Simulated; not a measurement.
Straining ZrH$_{2}$

These are results of DFT r2SCAN, scalar-relativistic, plane waves, PAW, not measurements. Settings: 500 eV cutoff, 10×10×8 k-mesh, Gaussian smearing of 0.10 eV, no spin polarisation.

Reference structure (relaxed):

```
CELL_PARAMETERS angstrom
3.52178 0.00000 0.00000
0.00000 3.52178 0.00000
0.00000 0.00000 4.42981
ATOMIC_POSITIONS crystal
Zr 0.00000 0.00000 0.00000
Zr 0.50000 0.50000 0.50000
H 0.00000 0.50000 0.25000
H 0.50000 0.00000 0.25000
H 0.50000 0.00000 0.75000
H 0.00000 0.50000 0.75000
```

Deformation: c alone is stretched, the rest of the cell is held and the atoms relax, all within the symmetry that the strain leaves. Energies are extrapolated to zero smearing. On this cell's mesh the reference holds a stress of up to 0.38 GPa.

```
strain (%)  ΔE (meV/atom) a (Å) b (Å) c (Å)
      -6.0           17.8  3.522  3.522  4.164
      -4.0            7.4  3.522  3.522  4.253
      -2.0            1.5  3.522  3.522  4.341
      +0.0            0.0  3.522  3.522  4.430
      +2.0            2.4  3.522  3.522  4.518
      +4.0            7.7  3.522  3.522  4.607
      +6.0           15.8  3.522  3.522  4.696
```

**Question.** What stiffness (1/V) d²E/dε² at zero strain does a cubic fit over all points give?

**Answer.** A cubic fit gives (1/V) d²E/dε² = 163 GPa at zero strain (the elastic constant along c at held a and b).

Cost: 6 of the runs behind this (r2SCAN single point; inputs of 6 atoms) needed 14 to 15 s of wall time each (median 15 s), on one thread (processor not recorded). The program was a development build.
